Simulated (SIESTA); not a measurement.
The system is SiO2.

```
Si O
1.0
     4.91497    0.00000    0.00000
    -2.45748    4.25649    0.00000
     0.00000    0.00000    5.43130
Si O
3 6
Direct
  0.46891 0.00000 0.33333
  0.00000 0.46891 0.66667
  0.53109 0.53109 0.00000
  0.85583 0.58661 0.88178
  0.73078 0.14417 0.54844
  0.41339 0.26922 0.21511
  0.14417 0.73078 0.45156
  0.58661 0.85583 0.11822
  0.26922 0.41339 0.78489
```

The cell comes from a database or a generator and needn't be the stable form of this composition.

Base run:

- Program: SIESTA 5.4.2
- Functional: vdW-DF-cx
- Potentials or basis: PseudoDojo 0.4 standard (PBE files)
- Basis: DZP (energy shift 0.003 Ry)
- Grid cutoff: 800 Ry
- Energy shift: 0.003 Ry
- k mesh: 6 × 6 × 5
- Occupations: fermi-dirac, width 0.05 eV
- Spin: no spin polarisation

Its results: band gap on the k mesh 6.04 eV, indirect (least direct gap 6.35 eV); pressure 6.2 GPa; largest force 0.718 eV/Å.

Problem. The run is repeated on the same cell with these changes: functional from vdW-DF-cx to vdW-DF-C09. What comes out?

Solution. Band gap on the k mesh 5.95 eV, indirect (least direct gap 6.26 eV); pressure 5.8 GPa; largest force 0.723 eV/Å.

Caveats: the potentials were made for another functional, which shifts forces and pressure; an odd mesh through Γ misses points on the zone boundary, where band edges often lie; the basis of atomic orbitals isn't converged, which shifts pressures, moduli and gaps.

Wall time of the runs with 9 atoms in the input: vdW-DF-C09 single point, 3.1 min; vdW-DF-cx single point, 3.1 min. They ran on one thread of Arm Neoverse V1. Launch command: `siesta < SiO2.fdf > SiO2.out 2>&1`. The times give a sense of scale, and aren't a controlled comparison. The hosts were shared, so the times are rough.
